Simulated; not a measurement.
# LiPt: a relaxation

The task is a relaxation on LiPt. The structure is shown as the input types it.

Computed with an electronic-structure code (DFT, r2SCAN, PAW with the program's default frozen-core files, scalar-relativistic, unless a step's input says otherwise).

## Step 1: The starting structure

The structure is hexagonal, space group P-6m2 (No. 187). Conventional cell: a = 2.010 Å, b = 2.010 Å, c = 3.114 Å, α = 90.00°, β = 90.00°, γ = 120.00°. Li (site symmetry -6m2) has 6 Pt at 1.94 Å and 6 Li at 2.01 Å as nearest neighbours. Pt (site symmetry -6m2) has 6 Li at 1.94 Å and 6 Pt at 2.01 Å as nearest neighbours.

Structure file:

```
Li Pt
1.0
     2.01001    0.00000    0.00000
    -1.00500    1.74072    0.00000
     0.00000    0.00000    3.11374
Li Pt
1 1
Direct
  0.00000 0.00000 0.50000
  0.66667 0.33333 0.00000
```

## Step 2: Input and run

The input, input.yaml:

```yaml
crystal:
  lattice:
    - [2.0100075857, 0.0, 0.0]
    - [-1.0050037928, 1.740717631, 0.0]
    - [0.0, 0.0, 3.1137434226]
  atoms:
    - { symbol: Li, position: [0.0, 0.0, 0.5] }
    - { symbol: Pt, position: [0.6666666667, 0.3333333333, 0.0] }
kpoints:
  mp_grid: { grid: [15, 15, 9] }
scf:
  occupations: { method: fermi_dirac, width: 0.05 }
  max_iter: 100
hamiltonian:
  xc: r2scan
  pseudopotentials: { kind: paw }
output:
  forces: true
  stress: true
relax:
  f_tol: 0.01
  max_steps: 30
  cell: { stress_tol: 0.77, fix: [volume] }
basis:
  ecutrho_ratio: 1
```

The run is started by

```bash
$ dft run input.yaml --threads 1 --pin off --max-ram 2048MiB --backend cpu --events-out ev --progress --plain --runs-dir out
```

**Question.** How will this run end, and is anything wrong with its input?

The run converged and reported no error, with warnings (cutoff below recommended). It gives a pressure of 774 GPa, which is large; a structure far from rest gives such values too, whatever the setting.

In the input, basis.ecutrho_ratio is 1. The density grid can't hold the products of the orbitals.

The test: delete basis.ecutrho_ratio (the default then holds).

Cost: of two timed runs behind this (inputs of 2 atoms), the shorter took 20 s of wall time and the longer 25 s, on one thread of Intel Xeon Platinum 8488C (Sapphire Rapids). The hosts were shared with other jobs. The program was a development build.
